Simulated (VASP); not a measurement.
Input of a VASP 6.6.1 run:

The input INCAR:

```
SYSTEM = LaSe
  ALGO = Normal
  EDIFF = 1E-6
  ENCUT = 450
  GGA = PE
  ISIF = 2
  ISMEAR = 0
  LASPH = .TRUE.
  LCHARG = .FALSE.
  LREAL = .FALSE.
  LWAVE = .FALSE.
  NBANDS = 16
  NELM = 100
  PREC = Accurate
  SIGMA = 0.02
```

File KPOINTS:

```
k-points
0
G
  5 5 5
  0 0 0
```

Contents of POSCAR:

```
LaSe
1.0
    0.0000000000      3.0300000000      3.0300000000
    3.0300000000      0.0000000000      3.0300000000
    3.0300000000      3.0300000000      0.0000000000
La Se
1 1
Direct
    0.0000000000      0.0000000000      0.0000000000
    0.5000000000      0.5000000000      0.5000000000
```

Potentials or basis: VASP PAW PBE potentials, release 64 (La_GW, Se_GW).

Command:

```sh
$ cat potpaw_PBE.64/La_GW/POTCAR potpaw_PBE.64/Se_GW/POTCAR > POTCAR
$ mpirun -np 1 vasp_std > vasp.out
```

Problem. Estimate the band gap on the k mesh.

Solution. None (metal or under the smearing width).

Problem. Predict the pressure.

Solution. 1.5 GPa.

The run has no spin-orbit coupling, so splittings on La are missing.

Run time: the PBE single point behind this (2 atoms in its input) took 15 s on one MPI rank of Intel Xeon Platinum 8175M (Skylake/Cascade Lake). The host was shared, so the time is rough.
